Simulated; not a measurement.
# Choice of functional: HfRu

```
Hf Ru
1.0
     3.22500    0.00000    0.00000
     0.00000    3.22500    0.00000
     0.00000    0.00000    3.22500
Hf Ru
1 1
Direct
  0.00000 0.00000 0.00000
  0.50000 0.50000 0.50000
```

Atom numbers follow the list: Hf1, Ru2.

The cell is COD entry 1523508, as deposited and not checked against the literature; nothing was relaxed.

Spin–orbit coupling is left out, though it moves levels of the heavy atoms by tenths of an eV or more.

One fixed cell is solved with several functionals by PAW with the default files, scalar-relativistically. A positive pressure means that the functional wants a larger cell.

The PAW files were made with PBE; their cores are remade for each functional.

Settings: a Γ-centred 11×11×11 k mesh, Fermi–Dirac smearing of 0.08 eV, cutoff 420 eV, no spin polarisation.

Cutoffs: PBE 420 eV, LDA 420 eV, PBEsol 420 eV, r²SCAN 500 eV.

**Question.** One of the runs gave P (GPa) = 4.43, lowest level at Γ above −25 eV, from the valence-band top or, without a gap, the Fermi level (eV) = -11.80. Which setting was it?
A. PBE
B. LDA
C. r²SCAN
D. PBEsol

**Answer.** A. The full set:
```json
{"setting": "PBE", "P (GPa)": "4.43", "lowest level at Γ above −25 eV, from the valence-band top or, without a gap, the Fermi level (eV)": "-11.80"}
{"setting": "LDA", "P (GPa)": "-8.29", "lowest level at Γ above −25 eV, from the valence-band top or, without a gap, the Fermi level (eV)": "-11.83"}
{"setting": "PBEsol", "P (GPa)": "-3.04", "lowest level at Γ above −25 eV, from the valence-band top or, without a gap, the Fermi level (eV)": "-11.74"}
{"setting": "r²SCAN", "P (GPa)": "1.16", "lowest level at Γ above −25 eV, from the valence-band top or, without a gap, the Fermi level (eV)": "-12.11"}
```

Run times: 4 timed runs behind this (inputs of 2 atoms) took 2.5 to 16 s of wall time each, on one thread of AMD EPYC 9R45 (Zen 5), where recorded. Some hosts were shared with other jobs. The program was a development build.
